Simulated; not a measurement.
Electric field gradients in Al3Cu2

All numbers below come from an electronic-structure code, DFT PBE, scalar-relativistic, plane waves, PAW. Plane waves to 420 eV; Γ-centred k mesh 12×12×8; Fermi-Dirac smearing of 0.15 eV. No spin polarisation.

Relaxed structure:
```yaml
crystal:
  lattice:
    - [4.14492, 0.00000, 0.00000]
    - [-2.07246, 3.58961, 0.00000]
    - [0.00000, 0.00000, 5.04735]
  atoms:
    - { symbol: Al, position: [0.00000, 0.00000, 0.00000] }
    - { symbol: Al, position: [0.33333, 0.66667, 0.35147] }
    - { symbol: Al, position: [0.66667, 0.33333, 0.64853] }
    - { symbol: Cu, position: [0.33333, 0.66667, 0.84073] }
    - { symbol: Cu, position: [0.66667, 0.33333, 0.15927] }
```

In a metal these results depend on the k mesh and the smearing.

Give V_zz (10²¹ V/m²) and the asymmetry η at each distinct site.

## Answers

| atom | V_zz | η |
| --- | --- | --- |
| Al (atom 1) | 1.94 | 0.00 |
| Al (atom 2) | -1.14 | 0.00 |
| Cu (atom 4) | 0.471 | 0.00 |

Whether Al3Cu2 exists in this form wasn't checked.

Cost: 1 run of about 0.21 core-minutes, on Arm Neoverse V1 (shared hosts).